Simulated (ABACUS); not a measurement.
# SiO2: equation of state with PBE

SiO2:

```
CELL_PARAMETERS angstrom
8.27706 0.00000 0.00000
0.00000 4.40434 2.48102
0.00000 -4.40434 2.48102
ATOMIC_POSITIONS crystal
Si 0.06267 0.65976 0.33133
Si 0.56267 0.33133 0.65976
Si 0.43733 0.65976 0.33133
Si 0.93733 0.33133 0.65976
O 0.95668 0.96807 0.53467
O 0.50000 0.39658 0.39658
O 0.04332 0.53467 0.96807
O 0.75000 0.42639 0.73877
O 0.45668 0.53467 0.96807
O 0.25000 0.73877 0.42639
O 0.54332 0.96807 0.53467
O 0.00000 0.39658 0.39658
```

The cell comes from a database or a generator and needn't be the stable form of this composition.

```yaml
Program: ABACUS 3.10.1
Task: equation of state
Functional: PBE
Potentials_or_basis: PseudoDojo NC SR 0.4.1 PBE standard
Cutoff: 1361 eV
Density_cutoff: 5442 eV
Basis: DZP LCAO (the cutoffs set its grid)
k_mesh: 4 × 6 × 6
Occupations: fermi-dirac, width 0.05 eV
Spin: no spin polarisation
```

| Quantity | Value |
| --- | --- |
| Equilibrium volume | 15.83 Å³/atom |
| Bulk modulus at fixed shape and positions | 142 GPa |
| Pressure derivative of the bulk modulus | 4.1 |

Energy against volume, from the lowest point:
```tsv
volume (Å³/atom)	energy (meV/atom)
14.170	92.85
14.471	59.86
14.773	34.79
15.074	16.92
15.376	5.56
15.677	0.10
15.979	0.00
```

All runs of the series together: 120 s on 4 threads of Intel(R) Xeon(R) 6975P-C (Granite Rapids), on a shared host.

Caveat: the atomic orbitals were generated for these runs and aren't a published set; the cell was scaled at fixed shape and fractional positions, which overstates the stiffness of a crystal with free parameters, most of all of layers and chains; the basis of atomic orbitals isn't converged, which shifts pressures, moduli and gaps.
